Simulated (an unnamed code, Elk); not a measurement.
Files that Elk wrote for CdSe, in atomic units. Theory: Elk 11.2.3 with local patches, DFT, PBE, all-electron APW+lo, Dirac cores, scalar-relativistic bands.

```xyz
2
Lattice="0.0000 3.0703 3.0703 3.0703 0.0000 3.0703 3.0703 3.0703 0.0000" Properties=species:S:1:pos:R:3 pbc="T T T"
Cd    0.0000    0.0000    0.0000
Se    1.5351    1.5351    1.5351
```

The cell is the one relaxed in the Materials Project (mp-2691), not relaxed further here; entries there can be hypothetical.

Numerical set-up: a Γ-centred 7×7×7 k mesh, Fermi–Dirac smearing of 0.0136 eV, R·Kmax = 8 on the mean sphere radius, lmax = 10, no spin polarisation; the unnamed code's LAPW agrees with Elk's plain run of this crystal within 0.15 eV in the gap (where the two part, Elk's levels and gaps are left out).

LINENGY.OUT

```
Species : 1 (Cd), atom : 1
 APW functions :
  l = 0, energy derivative = 0 :   0.1500000000    
  l = 1, energy derivative = 0 :   0.1500000000    
  l = 2, energy derivative = 0 :   0.1500000000    
  l = 3, energy derivative = 0 :   0.1500000000    
  l = 4, energy derivative = 0 :   0.1500000000    
  l = 5, energy derivative = 0 :   0.1500000000    
  l = 6, energy derivative = 0 :   0.1500000000    
  l = 7, energy derivative = 0 :   0.1500000000    
  l = 8, energy derivative = 0 :   0.1500000000    
  l = 9, energy derivative = 0 :   0.1500000000    
  l = 10, energy derivative = 0 :   0.1500000000    
 local-orbital functions :
  l.o. = 1, l = 0, energy derivative = 0 :   0.1500000000    
  l.o. = 1, l = 0, energy derivative = 1 :   0.1500000000    
  l.o. = 2, l = 1, energy derivative = 0 :   0.1500000000    
  l.o. = 2, l = 1, energy derivative = 1 :   0.1500000000    
  l.o. = 3, l = 2, energy derivative = 0 :   0.1500000000    
  l.o. = 3, l = 2, energy derivative = 1 :   0.1500000000    
  l.o. = 4, l = 1, energy derivative = 0 :   0.1500000000    
  l.o. = 4, l = 1, energy derivative = 0 :   -2.196709150    
  l.o. = 5, l = 2, energy derivative = 0 :   0.1500000000    
  l.o. = 5, l = 2, energy derivative = 0 :  -0.1472488406    
Species : 2 (Se), atom : 1
 APW functions :
  l = 0, energy derivative = 0 :   0.1500000000    
  l = 1, energy derivative = 0 :   0.1500000000    
  l = 2, energy derivative = 0 :   0.1500000000    
  l = 3, energy derivative = 0 :   0.1500000000    
  l = 4, energy derivative = 0 :   0.1500000000    
  l = 5, energy derivative = 0 :   0.1500000000    
  l = 6, energy derivative = 0 :   0.1500000000    
  l = 7, energy derivative = 0 :   0.1500000000    
  l = 8, energy derivative = 0 :   0.1500000000    
  l = 9, energy derivative = 0 :   0.1500000000    
  l = 10, energy derivative = 0 :   0.1500000000    
 local-orbital functions :
  l.o. = 1, l = 0, energy derivative = 0 :   0.1500000000    
  l.o. = 1, l = 0, energy derivative = 1 :   0.1500000000    
  l.o. = 2, l = 1, energy derivative = 0 :   0.1500000000    
  l.o. = 2, l = 1, energy derivative = 1 :   0.1500000000    
  l.o. = 3, l = 2, energy derivative = 0 :   0.1500000000    
  l.o. = 3, l = 2, energy derivative = 1 :   0.1500000000    
  l.o. = 4, l = 2, energy derivative = 0 :   0.1500000000    
  l.o. = 4, l = 2, energy derivative = 0 :   -1.606992269    
  l.o. = 5, l = 0, energy derivative = 0 :   0.1500000000    
  l.o. = 5, l = 0, energy derivative = 0 :  -0.9366625690E-01
  l.o. = 6, l = 2, energy derivative = 0 :   0.1500000000    
  l.o. = 6, l = 2, energy derivative = 1 :   0.1500000000    
  l.o. = 6, l = 2, energy derivative = 2 :   0.1500000000
```

EVALCORE.OUT

```
Species :    1 (Cd), atom :    1
 n =  1, l =  0, k =  1 :   -973.9643520    
 n =  2, l =  0, k =  1 :   -144.3373485    
 n =  2, l =  1, k =  1 :   -134.3494426    
 n =  2, l =  1, k =  2 :   -127.2761667    
 n =  3, l =  0, k =  1 :   -26.69005140    
 n =  3, l =  1, k =  1 :   -22.68807847    
 n =  3, l =  1, k =  2 :   -21.42479679    
 n =  3, l =  2, k =  2 :   -14.34511035    
 n =  3, l =  2, k =  3 :   -14.08839797    
 n =  4, l =  0, k =  1 :   -3.627826543    
Species :    2 (Se), atom :    1
 n =  1, l =  0, k =  1 :   -459.0602234    
 n =  2, l =  0, k =  1 :   -58.69246559    
 n =  2, l =  1, k =  1 :   -52.61628842    
 n =  2, l =  1, k =  2 :   -51.08159111    
 n =  3, l =  0, k =  1 :   -7.498674055    
 n =  3, l =  1, k =  1 :   -5.421005147    
 n =  3, l =  1, k =  2 :   -5.205215695
```

Question: The reference level, the valence-band top, lies at 0.10541 Ha. How far below it, in eV, is the 1s level of the first atom?

Answer: 26505.8 eV.

Wall times with 2 atoms in the input: unnamed code, 41 s on one thread of Arm Neoverse V1. The times give a sense of scale. Some hosts were shared with other jobs. The unnamed code was a development build.
